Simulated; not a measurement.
## Relaxing AgAu

Level of theory: DFT PBEsol, scalar-relativistic, plane waves, PAW. (420 eV cutoff, 18×18×18 k-mesh, Gaussian smearing of 0.10 eV, no spin polarisation)

What was changed: relaxed at -3 GPa.

Spin–orbit coupling is left out, which can shift energies with elements as heavy as these.

Input:

```yaml
crystal:
  lattice:
    - [1.4538510317, 0.8393812845, 4.7224099062]
    - [-1.4538510317, 0.8393812845, 4.7224099062]
    - [0.0, -1.6787625691, 4.7224099062]
  atoms:
    - { symbol: Ag, position: [0.0, 0.0, 0.0] }
    - { symbol: Au, position: [0.5, 0.5, 0.5] }
basis:
  ecutwfc: 420
kpoints:
  mp_grid: { grid: [18, 18, 18] }
hamiltonian:
  xc: pbesol
scf:
  occupations: { method: gaussian, width: 0.1 }
output:
  forces: true
  stress: true
  eigenvalues: true
relax:
  adjacent_minimum: "off"
  f_tol: 0.008
  max_steps: 50
  cell: { stress_tol: 0.08, p_target: -3.0 }
```

F is the free energy. Steps run on the plane waves of an earlier cell, but the last one, and at times one on the way, on a freshly chosen basis, so a repeated geometry can differ a little in energy. The relaxation lowers the enthalpy F + PV at the target pressure, so F itself can rise.

Steps:

```tsv
step	F − F(1) (eV)	largest force component (eV/Å)	V (Å³/atom)	P (GPa)
1	0.0000	0.000	17.289	-3.83
2	-0.0097	0.000	17.019	-1.79
3	-0.0048	0.000	17.178	-3.02
4	-0.0047	0.000	17.178	-3.02
```

Relaxed structure:

```cif
data_structure
_symmetry_space_group_name_H-M 'P 1'
_symmetry_Int_Tables_number 1
_cell_length_a 5.0004
_cell_length_b 5.0004
_cell_length_c 5.0004
_cell_angle_alpha 33.734
_cell_angle_beta 33.734
_cell_angle_gamma 33.734
_cell_volume 34.36
loop_
_atom_site_label
_atom_site_type_symbol
_atom_site_fract_x
_atom_site_fract_y
_atom_site_fract_z
_atom_site_occupancy
Ag1 Ag 0.00000 0.00000 0.00000 1
Au1 Au 0.50000 0.50000 0.50000 1
```

Symmetry: R-3m, No. 166, trigonal system. The conventional cell has a = 2.902 Å, b = 2.902 Å, c = 14.134 Å, α = 90.00°, β = 90.00°, γ = 120.00°. Ag (site symmetry -3m) has 6 Au at 2.89 Å and 6 Ag at 2.90 Å as nearest neighbours. Au (site symmetry -3m) is surrounded by 6 Ag at 2.89 Å and 6 Au at 2.90 Å.

The run converged. The run took of the order of 70 core-seconds.